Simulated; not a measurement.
# Gradients around a point defect in GaN with Mg replacing Ga

Defect: Mg replacing Ga, cell charge -1, 32 atoms; a supercell of GaN (wurtzite type, P6_3mc) built from an entry of the Crystallography Open Database (COD) (the entry's cell lengths or inner coordinates differ somewhat from later room-temperature determinations), with all atoms left at the host's positions.

```cif
data_MgGa15N16
_symmetry_space_group_name_H-M 'P3m1'
_symmetry_Int_Tables_number 156
_cell_length_a 6.3600
_cell_length_b 6.3600
_cell_length_c 10.3320
_cell_angle_alpha 90.000
_cell_angle_beta 90.000
_cell_angle_gamma 120.000
loop_
_atom_site_label
_atom_site_type_symbol
_atom_site_symmetry_multiplicity
_atom_site_Wyckoff_symbol
_atom_site_fract_x
_atom_site_fract_y
_atom_site_fract_z
Mg Mg 1 a 0.0000 0.0000 0.0000
Ga2 Ga 1 a 0.0000 0.0000 0.5000
Ga3 Ga 3 d 0.0000 0.5000 0.0000
Ga4 Ga 3 d 0.0000 0.5000 0.5000
Ga9 Ga 3 d 0.1667 0.8333 0.2500
Ga10 Ga 3 d 0.1667 0.8333 0.7500
Ga15 Ga 1 c 0.6667 0.3333 0.2500
Ga16 Ga 1 c 0.6667 0.3333 0.7500
N17 N 1 a 0.0000 0.0000 0.1875
N18 N 1 a 0.0000 0.0000 0.6875
N19 N 3 d 0.0000 0.5000 0.1875
N20 N 3 d 0.0000 0.5000 0.6875
N25 N 3 d 0.1667 0.8333 0.4375
N26 N 3 d 0.1667 0.8333 0.9375
N31 N 1 c 0.6667 0.3333 0.4375
N32 N 1 c 0.6667 0.3333 0.9375
```

One atom of each set is listed.

Level of theory: DFT, PBE, plane waves and PAW, scalar-relativistic, 420 eV cutoff, Γ-centred 4×4×2 k-points, Fermi–Dirac smearing 0.01 eV, cell charge -1.

Conventions: |V_zz| ≥ |V_yy| ≥ |V_xx|, η = (V_xx − V_yy)/V_zz, C_Q = eQV_zz/h.

Moments used: Q(25Mg) = 199.4 mb; Q(14N) = 20.44 mb; Q(69Ga) = 171.0 mb.

The last gradient column comes from a run on the pure host: its own cell of 4 atoms at the same lattice, PBE, 12×12×7 k-points, atoms as given. Small differences can come from the two k-meshes. Its pressure is 7 GPa.

Problem. What gradients do the nuclei at and around the defect feel?

Solution. The run is not spin-polarised.

```csv
site,atoms alike,distance (Å),to the next image (Å),V_zz (10²¹ V/m²),η,C_Q (MHz),V_zz (η) in the pure host
Mg,1,0.00,6.36,0.10,0.00,0.501,Ga -0.24 (0.00)
N17,1,1.94,6.65,-3.87,0.00,-1.91,0.071 (0.00)
N26,3,1.95,4.90,-4.62,0.15,-2.28,0.071 (0.00)
Ga9,3,3.17,5.50,-1.32,0.19,-5.46,-0.24 (0.00)
Ga10,3,3.17,5.50,-2.27,0.18,-9.37,-0.24 (0.00)
Ga3,3,3.18,3.18,1.86,0.40,7.67,-0.24 (0.00)
N18,1,3.23,7.10,0.049,0.00,0.024,0.071 (0.00)
N19,3,3.72,3.72,0.31,0.25,0.153,0.071 (0.00)
N32,1,3.73,3.73,0.76,0.00,0.374,0.071 (0.00)
N31,1,5.82,5.82,-0.16,0.00,-0.077,0.071 (0.00)
Ga4,3,6.07,6.07,-0.73,0.17,-3.01,-0.24 (0.00)
```

The nearest sites are listed, then the nearest (where missing) and the farthest of each element: 11 of 16 sites, with |V_zz| up to 0.91 on the others.

Against the pure host, among the host's own atoms, the gradient tensor moves most on N26 at 1.95 Å, by 4.59 along its most changed direction (V_zz from 0.071 to -4.62, now along another axis); on Ga4, the farthest listed (6.07 Å), it moves by 0.49. On N26, Ga9 and N19 the largest value lies along another axis than in the host, so the two V_zz can't be compared directly. On N17 and N31 the defect's part outweighs the host's, and V_zz turns sign along the same axis.

The impurity has 4 N at 1.94–1.95 Å.

The defect repeats with the cell of 32 atoms, so it feels its images. Ga3, N19, N32, N31 and Ga4 lie about as near to a second image as to the first, so V_zz and η there (zeros too) aren't those beside a lone defect. A uniform background compensates the cell's charge. The cell keeps the host's lattice, and with the defect in it the PBE pressure is 7 GPa (in a charged cell this depends on the convention for the mean potential). The neighbours have not yet relaxed around the defect (largest force 1.9 eV/Å), and relaxing can change the values around it severalfold.

Hardware: 1 thread of Arm Neoverse V2 (aarch64; 8 cores open to the job, memory cap 3.0 GiB, no GPU), a shared host with a load of 0.5 a core. Wall time 73 s, CPU time 73 s, peak memory 0.88 GiB.
